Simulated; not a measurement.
# Pb on a Ga site in GaP

All numbers are calculated (PBE, collinear spin where a state has unpaired electrons to hold, no spin-orbit coupling; PAW set soft_2, 420 eV, k-mesh 2×2×2 shifted by half a step), not measured.

The relaxed host crystal (Kohn–Sham gap 1.58 eV over the whole zone):

```cif
data_structure
_symmetry_space_group_name_H-M 'P 1'
_symmetry_Int_Tables_number 1
_cell_length_a 3.8927
_cell_length_b 3.8927
_cell_length_c 3.8927
_cell_angle_alpha 60.000
_cell_angle_beta 60.000
_cell_angle_gamma 60.000
_cell_volume 41.71
loop_
_atom_site_label
_atom_site_type_symbol
_atom_site_fract_x
_atom_site_fract_y
_atom_site_fract_z
_atom_site_occupancy
Ga1 Ga 0.00000 0.00000 0.00000 1
P1 P 0.25000 0.25000 0.25000 1
```

Supercell of 32 atoms, rows of the matrix [[1,1,-3],[1,1,1],[1,-3,1]] times the cell vectors; Pb on a Ga site at (0.000, 0.000, 0.000) in fractions of the cell above. Atoms are relaxed at the host's cell; charged cells sit in a uniform background.

How does the lattice relax around the defect, and where do the electrons go?

Distances from the Pb atom (Å), by shell of the perfect crystal:

```csv
shell,perfect crystal,charge 0,charge -1
4 P,2.38,2.65,2.72
```

```json
{"charge": "0", "moment of the cell (μB)": "0.50", "moment on Pb (μB)": "0.04", "gap of the cell on the mesh (eV)": "0.00", "carriers": "level in the gap, partly filled"}
{"charge": "-1", "moment of the cell (μB)": "0.00", "moment on Pb (μB)": "0.00", "gap of the cell on the mesh (eV)": "0.50", "carriers": "none in the bands"}
```

On this mesh the host's own supercell has a gap of 2.30 eV.

At charge 0 a level in the gap is left partly filled; a distortion or another spin state could split it and lower the energy.

Formation energy of the neutral defect: 2.48 eV, taking atoms from and to the elements' standard states (no corrections for gases), so it belongs to those chemical potentials alone.

Relaxed cell at charge 0:

```
GaP Pb_Ga charge 0
1.0
    -5.5051   -5.5051    5.5051
     5.5051    5.5051    5.5051
    -5.5051    5.5051   -5.5051
Pb Ga P
1 15 16
Direct
  0.2500 0.5000 0.2500
  0.5037 0.5000 0.9960
  0.2500 0.7537 0.9960
  0.7500 0.5000 0.7500
  0.5040 0.7540 0.7578
  0.2500 0.0000 0.7500
  0.9960 0.5000 0.5037
  0.7578 0.7540 0.5040
  0.5040 0.0078 0.5040
  0.2500 0.2460 0.5037
  0.9960 0.7537 0.2500
  0.7500 0.0000 0.2500
  0.5037 0.2460 0.2500
  0.9963 0.9922 0.9963
  0.7422 0.2463 0.9963
  0.9963 0.2463 0.7422
  0.9716 0.2216 0.9716
  0.2500 0.2484 0.7524
  0.9984 0.5000 0.7524
  0.5016 0.2540 0.5016
  0.2500 0.5000 0.5284
  0.0040 0.7516 0.5016
  0.7524 0.2484 0.2500
  0.5284 0.5000 0.2500
  0.2500 0.7784 0.2500
  0.9984 0.0024 0.2500
  0.7524 0.5000 0.9984
  0.5016 0.7516 0.0040
  0.2500 0.0024 0.9984
  0.7476 0.7460 0.7476
  0.4960 0.9976 0.7476
  0.7476 0.9976 0.4960
```

Caveats: semilocal functionals make gaps too small, which shifts levels too; small supercell, so energies and levels can be off by tenths of an eV; the atoms kept the symmetry of the start, so a distorted state could lie lower.

Time and hardware: 6 of the runs behind this took 0.99 to 76 s of wall time each (median 6.5 s), on 8 threads of Arm Neoverse V1. For example: PBE cell relaxation (2 atoms), 1.6 s; PBE phonon run, 5.9 s; PBE single point (32 atoms), 7 s; PBE relaxation (2 runs, 32 atoms), 26 to 76 s each. Launch command: `dft run input.yaml --threads 8 --pin off --max-ram 16384MiB --backend cpu --events-out ev --progress --plain --runs-dir out`. The times give a sense of scale, and aren't a controlled comparison. The machines were shared with other jobs. The program was a development build.
